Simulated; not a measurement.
The system is ZrGeSe.

```
Zr Se Ge
1.0
     3.69000    0.00000    0.00000
     0.00000    3.69000    0.00000
     0.00000    0.00000    8.24000
Zr Se Ge
2 2 2
Direct
  0.50000 0.00000 0.73200
  0.00000 0.50000 0.26800
  0.50000 0.00000 0.38200
  0.00000 0.50000 0.61800
  0.50000 0.50000 0.00000
  0.00000 0.00000 0.00000
```

```yaml
Program: an electronic-structure code
Task: relaxation of cell and atoms
Functional: r2SCAN
Potentials_or_basis: built-in PAW
Cutoff: "500 eV (not typed: the program's choice for these potentials)"
k_mesh: 7 × 7 × 4
Occupations: fermi-dirac, width 0.05 eV
Spin: no spin polarisation
Hubbard_terms: Zr d U = 3 eV
```

At the start: volume 18.70 Å³/atom.

Question: How do energy, volume and symmetry change on relaxing?

Answer: It ends after 6 steps and the volume is 19.75 Å³/atom (+5.6 %); space group P4/nmm (No. 129, to 0.05 Å).

The path:
| step | energy change (eV) | largest force (eV/Å) | volume (Å³) |
| --- | --- | --- | --- |
| 1 | 0.0000 | 0.7097 | 112.20 |
| 2 | -0.1504 | 0.1763 | 117.96 |
| 3 | -0.1548 | 0.0150 | 118.43 |
| 4 | -0.1548 | 0.0204 | 118.48 |
| 5 | -0.1549 | 0.0054 | 118.51 |
| 6 | -0.1572 | 0.0054 | 118.51 |

Final structure:
```xyz
6
Lattice="3.7574 0.0000 0.0000 0.0000 3.7574 0.0000 0.0000 0.0000 8.3937" Properties=species:S:1:pos:R:3 pbc="T T T"
Zr    1.8787    0.0000    6.2093
Zr    0.0000    1.8787    2.1844
Se    1.8787    0.0000    3.1700
Se    0.0000    1.8787    5.2236
Ge    1.8787    1.8787    0.0000
Ge    0.0000    0.0000    0.0000
```

Caveat: the plane-wave basis is chosen anew once the cell has moved, so the energies of steps on either side of that aren't comparable; U without spin polarisation on a metal has little footing; the PAW data sets come from PBE, with cores solved anew for the run's functional, which leaves a small shift of forces and pressure.

Time and hardware: the r2SCAN+U cell relaxation behind this (6 atoms in its input) took 2.4 min of wall time on 2 threads of Arm Neoverse V1, with a peak memory of 0.94 GiB. The command was `dft run input.yaml --threads 2 --pin off --max-ram 5632MiB --backend cpu --events-out ev --progress --plain --runs-dir out`. The host was shared with other jobs. The program was a development build.
